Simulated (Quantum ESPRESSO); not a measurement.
**Sr: equation of state with PBEsol**

Crystal: Sr.

```
Sr
1.0
     0.00000    3.04235    3.04235
     3.04235    0.00000    3.04235
     3.04235    3.04235    0.00000
Sr
1
Direct
  0.00000 0.00000 0.00000
```

```json
{
 "Program": "Quantum ESPRESSO 7.5",
 "Task": "equation of state",
 "Functional": "PBEsol",
 "Potentials or basis": "GBRV 1.5 PBEsol",
 "Cutoff": "612 eV",
 "Density cutoff": "4898 eV",
 "k mesh": "8 × 8 × 8",
 "Occupations": "fermi-dirac, width 0.05 eV",
 "Spin": "no spin polarisation"
}
```

```yaml
Equilibrium_volume: "51.88 Å³/atom (rough: see the caveat)"
Bulk_modulus: 12.4 GPa (rough)
```

Energy against volume, from the lowest point:
```
volume (Å³/atom)  energy (meV/atom)
          52.940               0.00
          54.067               2.55
          55.193               6.67
          56.319              12.23
          57.446              19.10
          58.572              27.15
          59.698              36.28
```

All runs of the series together: 49 s on 2 threads of Intel(R) Xeon(R) Platinum 8488C (Sapphire Rapids) (shared host).

Caveat: the minimum lies near or beyond the end of the volumes run.
